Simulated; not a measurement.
Input of a run:

Contents of input.yaml:

```yaml
crystal:
  lattice:
    - [4.198, 0.0, 0.0]
    - [0.0, 4.198, 0.0]
    - [0.0, 0.0, 4.198]
  atoms:
    - { symbol: Tl, position: [0.0, 0.0, 0.0] }
    - { symbol: I, position: [0.5, 0.5, 0.5] }
kpoints:
  mp_grid: { grid: [6, 6, 6] }
scf:
  occupations: { method: fermi_dirac, width: 0.05 }
hamiltonian:
  xc: pbesol
  pseudopotentials: { kind: all_electron, lapw: { basis_error: 0.001 } }
output:
  forces: true
  stress: true
relax:
  f_tol: 0.01
  max_steps: 60
  cell: { p_target: 10 }
```

Potentials or basis: all-electron LAPW, scalar-relativistic.

Run with:

```console
$ dft run input.yaml --threads 1 --pin off --max-ram 3072MiB --backend cpu --events-out ev --progress --plain --runs-dir out
```

**Question.** Estimate the space group after relaxing (to 0.05 Å).

**Answer.** Pm-3m (No. 221).

**Question.** Estimate the relaxed cell.

**Answer.** a = 3.818 Å, b = 3.818 Å, c = 3.818 Å, α = 90.00°, β = 90.00°, γ = 90.00°.

**Question.** Estimate the relaxed volume.

**Answer.** 27.83 Å³/atom.

Final structure:
```yaml
crystal:
  lattice:
    - [3.81793, 0.00000, 0.00000]
    - [0.00000, 3.81793, 0.00000]
    - [0.00000, 0.00000, 3.81793]
  atoms:
    - { symbol: Tl, position: [0.00000, 0.00000, 0.00000] }
    - { symbol: I, position: [0.50000, 0.50000, 0.50000] }
```

Caveat: the volume moved by over 15 %. Spin-orbit coupling is left out, which matters for the levels of I, Tl.

Run time: the PBEsol cell relaxation behind this (2 atoms in its input) took 28 s (wall time) on one thread of Arm Neoverse V2, with a peak memory of 0.29 GiB. The host was shared with other jobs. The program was a development build.
